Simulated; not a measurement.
The system is AlBW.

```
CELL_PARAMETERS angstrom
1.60080 -6.95295 0.00000
1.60080 6.95295 0.00000
0.00000 0.00000 3.10200
ATOMIC_POSITIONS crystal
Al 0.69731 0.30326 0.24143
Al 0.30022 0.70046 0.75080
B 0.54296 0.46964 0.25695
B 0.46237 0.53641 0.75409
W 0.07641 0.89570 0.76144
W 0.92074 0.09454 0.23528
```

The cell isn't the ideal one: all atoms moved at random, sigma 0.02 Å a component.

* Program: an electronic-structure code
* Task: relaxation of cell and atoms
* Functional: PBE
* Potentials or basis: built-in PAW
* Cutoff: 420 eV (not typed: the program's choice for these potentials)
* k mesh: 9 × 9 × 9
* Occupations: fermi-dirac, width 0.05 eV
* Spin: no spin polarisation

At the start: volume 11.51 Å³/atom.

Question: How do energy, volume and symmetry change on relaxing?

Answer: It ends after 7 steps and the volume is 11.72 Å³/atom (+1.8 %); space group Cmcm (No. 63, to 0.05 Å).

The path:
```tsv
step	energy change (eV)	largest force (eV/Å)	volume (Å³)
1	0.0000	1.4007	69.05
2	-0.1114	0.5422	70.56
3	-0.1366	0.1288	70.35
4	-0.1434	0.0203	70.33
5	-0.1434	0.0024	70.34
6	-0.1435	0.0008	70.33
7	-0.1445	0.0007	70.33
```

Final structure:
```
Al B W
1.0
     1.61084   -7.00132    0.00000
     1.61081    7.00131    0.00000
     0.00000    0.00000    3.11789
Al B W
2 2 2
Direct
  0.69984 0.30016 0.25000
  0.30016 0.69984 0.75000
  0.53404 0.46595 0.25000
  0.46596 0.53404 0.75000
  0.09021 0.90979 0.75000
  0.90979 0.09021 0.25000
```

Caveat: the plane-wave basis is chosen anew once the cell has moved, so the energies of steps on either side of that aren't comparable.

Timing: the PBE cell relaxation behind this (6 atoms in its input) took 4.7 min on 2 threads of Intel Xeon at 2.7 GHz, with a peak memory of 0.84 GiB. The command was `dft run input.yaml --threads 2 --pin off --max-ram 5632MiB --backend cpu --events-out ev --progress --plain --runs-dir out`. The host was shared with other jobs. The program was a development build.
